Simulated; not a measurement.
A run of the program is set up as follows.

Contents of input.yaml:

```yaml
crystal:
  lattice:
    - [0.0, 2.8304, 2.8304]
    - [2.8304, 0.0, 2.8304]
    - [2.8304, 2.8304, 0.0]
  atoms:
    - { symbol: As, position: [0.75, 0.75, 0.75] }
    - { symbol: Al, position: [0.0, 0.0, 0.0] }
kpoints:
  mp_grid: { grid: [5, 5, 5] }
scf:
  occupations: { method: fermi_dirac, width: 0.04 }
hamiltonian:
  xc: pbe
  pseudopotentials: { kind: all_electron, lapw: { basis_error: 0.004 } }
output:
  forces: true
  stress: true
  eigenvalues: true
```

Potentials or basis: all-electron LAPW, scalar-relativistic.

Launch:

```sh
$ dft run input.yaml --threads 1 --pin off --max-ram 3072MiB --backend cpu --events-out ev --progress --plain --runs-dir out
```

(1) Predict the pressure.

(2) What does it give for the band gap on the k mesh?

Answers

(1) 2.7 GPa.

(2) 1.65 eV, indirect (least direct gap 2.05 eV).

Caveat: an odd mesh through Γ misses points on the zone boundary, where band edges often lie.

The PBE single point behind this (2 atoms in its input) took 2.2 s (wall time) on one thread of Arm Neoverse V2, with a peak memory of 0.21 GiB. The host was shared, and the program was a development build.
